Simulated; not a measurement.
TiTe2:

```
Te Ti
1.0
     3.77700    0.00000    0.00000
    -1.88850    3.27098    0.00000
     0.00000    0.00000    6.49800
Te Ti
2 1
Cartesian
  0.0000 2.1807 4.7903
  1.8885 1.0903 1.7077
  0.0000 0.0000 0.0000
```

| Property | Result |
| --- | --- |
| Program | unnamed code |
| Task | relaxation of cell and atoms |
| Functional | revPBE |
| Potentials or basis | all-electron LAPW, scalar-relativistic |
| Basis error allowed | 0.002 eV/atom |
| k mesh | 8 × 8 × 4 |
| Occupations | fermi-dirac, width 0.05 eV |
| Spin | no spin polarisation |

At the start: volume 26.76 Å³/atom.

Where does the relaxation end?

Over 17 steps the energy falls by 37.6 meV/atom and the volume is 41.34 Å³/atom (+54.5 %); space group P-3m1 (No. 164, to 0.05 Å).

The path:
| step | energy change (eV) | largest force (eV/Å) | volume (Å³) |
| --- | --- | --- | --- |
| 1 | 0.0000 | 0.0689 | 80.28 |
| 2 | -0.0391 | 0.1111 | 88.99 |
| 3 | -0.0516 | 0.0926 | 88.63 |
| 4 | -0.0604 | 0.0281 | 89.32 |
| 5 | -0.0749 | 0.0073 | 91.89 |
| 6 | -0.0862 | 0.0440 | 95.41 |
| 7 | -0.0959 | 0.0589 | 99.67 |
| 8 | -0.1030 | 0.0368 | 103.98 |
| 9 | -0.1077 | 0.0047 | 107.83 |
| 10 | -0.1093 | 0.0952 | 112.09 |
| 11 | -0.1106 | 0.0932 | 116.41 |
| 12 | -0.1124 | 0.0189 | 119.52 |
| 13 | -0.1125 | 0.0122 | 120.31 |
| 14 | -0.1126 | 0.0056 | 122.32 |
| 15 | -0.1127 | 0.0008 | 123.31 |
| 16 | -0.1127 | 0.0025 | 124.02 |
| 17 | -0.1129 | 0.0026 | 124.02 |

Final structure:
```
CELL_PARAMETERS angstrom
3.79384 0.00000 0.00000
-1.89692 3.28556 0.00000
0.00000 0.00000 9.94976
ATOMIC_POSITIONS crystal
Te 0.33333 0.66667 0.82488
Te 0.66667 0.33333 0.17512
Ti 0.00000 0.00000 0.00000
```

Caveat: the volume moved by over 15 %; this functional lacks dispersion, which binds the layers, so the pressure and a relaxed spacing across them are unreliable, and here the layers came unbound.

The revPBE cell relaxation behind this (3 atoms in its input) took 2.5 min (wall time) on 2 threads of Arm Neoverse V2, with a peak memory of 0.44 GiB. The command was `dft run input.yaml --threads 2 --pin off --max-ram 6144MiB --backend cpu --events-out ev --progress --plain --runs-dir out`. The host was shared, and the program was a development build.
